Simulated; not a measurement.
## FeSi₂, one cell by several methods

```
Fe Si
1.0
     2.71084    0.00000    0.00000
     0.00000    2.71084    0.00000
     0.00000    0.00000    5.12800
Fe Si
1 2
Cartesian
  0.0000 0.0000 0.0000
  1.3554 1.3554 1.3846
  1.3554 1.3554 3.7434
```

Atom numbers follow the list: Fe1, Si2, Si3.

Conventional cell: a = 2.711 Å, b = 2.711 Å, c = 5.128 Å, α = 90.00°, β = 90.00°, γ = 90.00°. Fe (atom 1) is surrounded by 8 Si at 2.36 Å and 4 Fe at 2.71 Å. Si (atom 2) is surrounded by 5 Si at 2.36 to 2.71 Å and 4 Fe at 2.36 Å.

The cell is COD entry 9016134, as deposited and not checked against the literature; nothing was relaxed. It differs from other determinations. The listed cell was then made from it by scaling, straining or moving an atom.

All numbers are computed: DFT, PBE, PAW with the program's default frozen-core files, scalar-relativistic; DFT, PBE, all-electron PAW with datasets made for the crystal, scalar-relativistic; DFT, PBE, all-electron LAPW, scalar-relativistic.

For PAW: a Γ-centred 14×14×7 k mesh, Fermi–Dirac smearing of 0.08 eV, cutoff 420 eV, spin-polarised from start moments Fe1 3 μB (the moments died away, and the run ended non-magnetic). The crystal-made all-electron datasets (AE datasets) take a cutoff of 360 eV at this cell. LAPW targets a basis error of 0.5 meV/atom. The runs share mesh, smearing and spin set-up. Plane-wave (PAW) pressures include the program's estimate of the Pulay term.

Stress and pressure are positive in compression.

The change that made this cell: equal xx and yy strain of +1 %.

```json
{"quantity": "pressure (GPa)", "PAW": "-0.05", "AE datasets": "-0.03", "LAPW": "-0.02"}
{"quantity": "stress xx (GPa)", "PAW": "-0.24", "AE datasets": "-0.20", "LAPW": "-0.20"}
{"quantity": "stress zz (GPa)", "PAW": "0.33", "AE datasets": "0.33", "LAPW": "0.33"}
{"quantity": "force on Si2, z (eV/Å)", "PAW": "0.316", "AE datasets": "0.316", "LAPW": "0.315"}
```

PAW's pressure differs from the LAPW value by -0.02 GPa. Datasets made for the crystal and LAPW share parts of one code, so their agreement isn't an independent check.

Time and hardware: 3 timed runs behind this (inputs of 3 atoms) took 11 to 74 s of wall time each, on one thread of Intel Xeon 6975P-C (Granite Rapids). Launch command: `dft run input.yaml --threads 1 --pin off --max-ram 6144MiB --backend cpu --events-out ev --progress --plain --runs-dir out`. The hosts were shared with other jobs. The program was a development build.
